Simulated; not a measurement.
Runs of the program on Pd. Symmetry: Im-3m, No. 229, cubic system. The conventional cell has a = 3.145 Å, b = 3.145 Å, c = 3.145 Å, α = 90.00°, β = 90.00°, γ = 90.00°. Around Pd (site symmetry m-3m) lie 8 Pd at 2.72 Å. This isn't the form of Pd at room conditions, which is fcc.

| task | level | spin | cell | k mesh | cutoff (eV) | smearing | points for each segment of the path | gap on the mesh (eV) | pressure (GPa) | relaxed volume (Å³/atom) |
| --- | --- | --- | --- | --- | --- | --- | --- | --- | --- | --- |
| single point | PBE | off | as given | 12 × 12 × 12 | 420 | gaussian 0.016 eV | - | none | -1.2 | - |
| relaxation of cell and atoms | RPBE+D3(BJ) | off | relaxed | 12 × 12 × 12 | 420 | fermi-dirac 0.05 eV | - | none | 0.0 | 12.97 |
| relaxation of cell and atoms | PBE+D3(BJ) | off | relaxed | 12 × 12 × 12 | 420 | fermi-dirac 0.05 eV | - | none | 0.0 | (a) |
| band structure | r2SCAN | SOC, no magnetisation | as given | 9 × 9 × 9 | 500 | fermi-dirac 0.05 eV | 14 | none | -5.7 | - |
| single point | PBE | off | as given | 12 × 12 × 12 | 420 | gaussian 0.021 eV | - | none | -1.2 | - |
| single point | PBE | off | as given | 12 × 12 × 12 | 420 | gaussian 0.019 eV | - | none | -1.2 | - |
| single point | PBE | off | as given | 12 × 12 × 12 | 420 | gaussian 0.025 eV | - | none | -1.2 | - |
| single point | PBE | off | as given | 12 × 12 × 12 | 420 | gaussian 0.014 eV | - | none | -1.2 | - |

Alike in all rows: potentials or basis built-in PAW.

Question: Fill in the values left out.

Answer: (a) 14.82.

Caveats: the plane-wave basis is chosen anew once the cell has moved, so the energies of steps on either side of that aren't comparable (some runs); pairwise dispersion overbinds metals, which lowers pressure and volume (some runs); the PAW data sets come from PBE, with cores solved anew for the run's functional, which leaves a small shift of forces and pressure (some runs); the volume moved by over 15 % (some runs).

A k mesh can miss the band edges, and rows without SOC leave out spin-orbit coupling on Pd.

A gap of «none» marks a metal or a gap under the smearing width.

Wall time of the runs: PBE single point (5 runs), 0.51 to 0.66 s each; PBE+D3(BJ) cell relaxation, 2.5 s; RPBE+D3(BJ) cell relaxation, 3.8 s; r2SCAN band structure with spin-orbit coupling, 8.4 s. They ran on 2 threads of Arm Neoverse V2. Launch command: `dft run input.yaml --threads 2 --pin off --max-ram 5632MiB --backend cpu --events-out ev --progress --plain --runs-dir out`. Each time covers all that its run computed. The hosts were shared with other jobs. The program was a development build.
